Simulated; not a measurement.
La–Se: is LaSe on the hull?

Theory: DFT PBE, scalar-relativistic, plane waves, PAW. Settings: cutoff 420 eV, Γ-centred meshes spaced at most about 0.3 Å⁻¹, and about 0.25 Å⁻¹ or finer for metals (2π included), Gaussian smearing. No spin polarisation.

Energies over the elements count from the elements' standard structures at the same level, with no fitted energy shifts.

All energies are static (0 K, no zero-point motion). In LaSe Fm-3m an odd number of electrons in the primitive cell allows no gap without spin; a larger cell or a magnetic state could open one. A magnetic state wasn't ruled out in cells without spin, among them LaSe Fm-3m. The reference form of Se is held partly by dispersion forces, which this level lacks.

The table holds the lowest structure computed at each composition within 0.1 eV/atom of the hull, and the phase in question; other known phases may be missing.

| phase | form | source | x(Se) | ΔE_f (eV/atom) |
| --- | --- | --- | --- | --- |
| La | element | - | 0.0000 | 0.000 |
| LaSe | rock salt type, Fm-3m | Materials Project, matches COD | 0.5000 | ? |
| La3Se4 | I-43d | COD | 0.5714 | -2.015 |
| La2Se3 | I-42d | Materials Project | 0.6000 | -2.034 |
| La10Se19 | P4_2/n | Materials Project | 0.6552 | -1.815 |
| LaSe2 | P2_1/c | Materials Project | 0.6667 | -1.760 |
| Se | element | - | 1.0000 | 0.000 |

Task: Below what formation energy would LaSe be stable against the other rows?

Result: The lowest mixture at x = 0.5000 joins La (x = 0.0000) and La3Se4 (x = 0.5714). The lever rule gives a share t = (0.5000 − 0.0000)/(0.5714 − 0.0000) = 0.875 of the atoms in La3Se4, so the tie line stands at 0.000 + 0.875 × (-2.015 − (0.000)) = -1.763 eV/atom.

Task: What does the calculation give, and what follows?

Result: The cell (rock salt type, Fm-3m; a = 6.106 Å) has -1.992 eV/atom, 229 meV/atom below the line. So it is stable against the phases computed.
